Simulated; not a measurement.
# SbPd (P6_3/mmc): equation of state

Aim: energy against volume of SbPd in PBEsol, for its equilibrium volume and stiffness.

All numbers are computed with an electronic-structure code; they aren't measurements. Logs are shortened: lines on timing, memory, paths and dates and some standing lists are left out, and cuts for length are marked.

### Step 1. The crystal as given

The structure is hexagonal, space group P6_3/mmc (No. 194). Conventional cell: a = 4.075 Å, b = 4.075 Å, c = 5.591 Å, α = 90.00°, β = 90.00°, γ = 120.00°. Sb (site symmetry -6m2) is surrounded by 6 Pd at 2.74 Å. Pd (site symmetry -3m) has 6 Sb at 2.74 Å and 2 Pd at 2.80 Å as nearest neighbours.

### Step 2. Equation of state, PBEsol

Potentials or basis: all-electron LAPW, scalar-relativistic.

This step only gathers the single runs of the series.

What came out:

* Equilibrium volume: 20.18 Å³/atom
* Bulk modulus at fixed shape and positions: 120 GPa
* Pressure derivative of the bulk modulus: 4.7

Energy against volume, from the lowest point:
```
volume (Å³/atom)  energy (meV/atom)
          18.898              34.75
          19.300              15.70
          19.702               4.40
          20.104               0.00
          20.506               1.77
          20.908               9.04
          21.310              21.19
```

Caveat: the cell was scaled at fixed shape and fractional positions, which overstates the stiffness of a crystal with free parameters, most of all of layers and chains. Spin-orbit coupling is left out, which matters for the levels of Sb.

Time and hardware: the PBEsol equation of state behind this (4 atoms in its input) needed 2.1 min (wall time) on 2 threads of Arm Neoverse V2. The host was shared, so the time is rough. The program was a development build.
